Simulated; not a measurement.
## Fixed-spin-moment curve of CrI₂ (C2/m)

```
Cr I
1.0
     3.93545   -1.97348    0.00000
     3.93545    1.97348    0.00000
    -3.47249    0.00000    7.31390
Cr I
1 2
Direct
  0.00000 0.00000 0.00000
  0.27636 0.27636 0.77674
  0.72364 0.72364 0.22326
```

The source of the geometry is a structure from the Materials Project; atoms and cell stay fixed.

Common settings: PBEsol, 6×6×3 k mesh, Fermi–Dirac smearing of 0.02 eV. PAW means the program on its default frozen-core files; LAPW is all-electron LAPW. Site moments are integrated in spheres about the atoms, whose radii differ between the methods. Start moments of the first PAW run (μB): Cr1 3.

Each run fixes M = N↑ − N↓ with two Fermi levels; the holding field B = (E_F↑ − E_F↓)/2μB is the slope of the free energy against M over μB. Energies count from each method's free run. The held moment starts on the atoms that carry the free run's moments.

The free PAW run: Site moments (μB): Cr1 3.63, I2 -0.04, I3 -0.04. Cell moment 4.00 μB.

```
M (μB/cell)  ΔF PAW (meV/cell)  ΔF LAPW (meV/cell)  B, PAW (T)  largest site moment, PAW (μB)  pressure, PAW (GPa)
       0.00            +2250.9             +2259.6           –                           0.00                 -5.9
       0.80            +1707.0                   –       -1891                           0.76                 -4.1
       1.60            +1414.0                   –       -9985                           1.55                    ?
       2.40            +1068.3             +1060.2       -7161                           2.28                 -4.0
       3.20                  ?                   –      -13436                           3.04                 -3.5
       3.60             +273.5                   –      -13876                           3.35                 -2.7
       4.60             +704.5                   –      +22812                           3.78                 -0.9
       5.20            +1577.3             +1583.6      +28008                           3.93                  0.1
```

Question: Fill in "ΔF PAW (meV/cell)" for the row "3.20".

Answer: +594.6.

Question: Fill in "pressure, PAW (GPa)" for the row "1.60".

Answer: -3.8.

Against an unpolarised PAW run, spin polarisation gains 750.3 meV per atom; the pressure goes from -5.9 to -1.8 GPa, the usual magnetovolume effect: the magnetic state wants the larger volume.

Question: Check μB·B = dF/dM between M = 1.60 and 2.40 μB with the PAW numbers.

Answer: ΔF/ΔM = -345.8 meV / 0.80 = -432.2 meV per μB, which is -7467 T with μB = 0.05788 meV/T. The mean of the two holding fields is -8573 T. The slope equals the mean of B over the step, so the two agree where B(M) is nearly straight between its ends; here they part, since B(M) bends or the state changes within the step.

Separate runs put a uniform field on the spins (g = 2):

| field (T) | M PAW (μB/cell) |
| --- | --- |
| 500 | 4.000 |
| 1000 | 4.000 |

The rows needn't lie on one branch: at M = 0 the run is unmagnetised, so slopes across such rows needn't follow B.

The PAW files were made with PBE; the program remakes their cores once for the run's functional and then keeps them frozen. The runs typed with the search for lower states off end where their start leads. Spin–orbit coupling is left out although heavy atoms are present. The magnetic state is the one that this cell and start allow. It needn't be the compound's measured order, which may need a larger cell or be absent.

Cost: 16 timed runs behind this (inputs of 3 atoms) took 4.6 to 41 s of wall time each (median 10 s), on 2 threads of Arm Neoverse V2. Launch command: `dft run input.yaml --threads 2 --pin off --max-ram 6144MiB --backend cpu --events-out ev --progress --plain --runs-dir out`. The hosts were shared, so the times are rough. The program was a development build.
